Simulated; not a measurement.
## How YRh stores the work of compression

The calculation used DFT PBE, scalar-relativistic, plane waves, PAW. (420 eV cutoff, 12×12×12 k-mesh, Gaussian smearing of 0.10 eV, no spin polarisation)

Reference structure (relaxed):

```
CELL_PARAMETERS angstrom
3.43394 0.00000 0.00000
0.00000 3.43394 0.00000
0.00000 0.00000 3.43394
ATOMIC_POSITIONS crystal
Y 0.50000 0.50000 0.50000
Rh 0.00000 0.00000 0.00000
```

Cell and atoms were relaxed at each target pressure within the start's symmetry (Pm-3m), at zero temperature; other phases can be more stable under pressure. H = E + PV with P the target; E is the free energy at the smearing used, whose derivative the pressure is, per atom and counted from zero pressure. The mesh named is that at zero pressure; some other pressures ran on another.

| P (GPa) | V (Å³/atom) | E − E0 (meV) | H − H0 (meV) |
| --- | --- | --- | --- |
| 0 | 20.246 | 0.0 | 0.0 |
| 1 | 20.064 | 0.6 | 125.8 |
| 4 | 19.557 | 8.5 | 496.7 |
| 12 | 18.494 | 60.5 | 1445.7 |
| 25 | 17.217 | 203.5 | 2890.0 |
| 50 | 15.559 | 582.0 | 5437.7 |
| 90 | 13.909 | 1285.9 | 9099.3 |

Question: Thermodynamics gives dH/dP = V along a relaxed path. Integrate V over P by the trapezoid rule and compare with the computed enthalpies.

Answer: With 1 eV/Å³ = 160.22 GPa, each step adds the mean volume times ΔP / 160.22:
```tsv
P (GPa)	∫V dP (meV)	H − H0 (meV)	difference (meV)
1	125.8	125.8	0.0
4	496.7	496.7	0.0
12	1446.7	1445.7	1.1
25	2895.5	2890.0	5.5
50	5452.6	5437.7	14.9
90	9131.2	9099.3	31.9
```

V(P) curves upward, so the trapezoid rule runs high; integrating a smooth curve through the same points puts that excess at about 31.0 meV at 90 GPa, against the 31.9 meV found.

Question: At 90 GPa, how much of the enthalpy change is stored energy and how much is the PV term?

Answer: E rises by 1286 meV/atom and PV is 90 × 13.909 / 160.22 = 7813 meV/atom, so PV makes 86 % of ΔH. So between rival structures at high pressure a small difference in volume can outweigh the difference in energy: 1 % of this volume is worth 78.1 meV/atom at this pressure.

Question: What bulk modulus do the lowest pressures give?

Answer: From the pressures that the runs reached, -1.05 GPa (20.445 Å³) and 1.00 GPa (20.064 Å³), B = −ΔP/Δln V = 2.05 / 0.0188 = 109 GPa, a mean over that range.

Time and hardware: 8 of the runs behind this (inputs of 2 atoms) took 4.7 to 22 s of wall time each (median 13 s), on 1 to 4 threads of Arm Neoverse V1 (where recorded). For example: PBE cell relaxation, 4.7 s on 4 threads. Some hosts were shared, and the program was a development build.
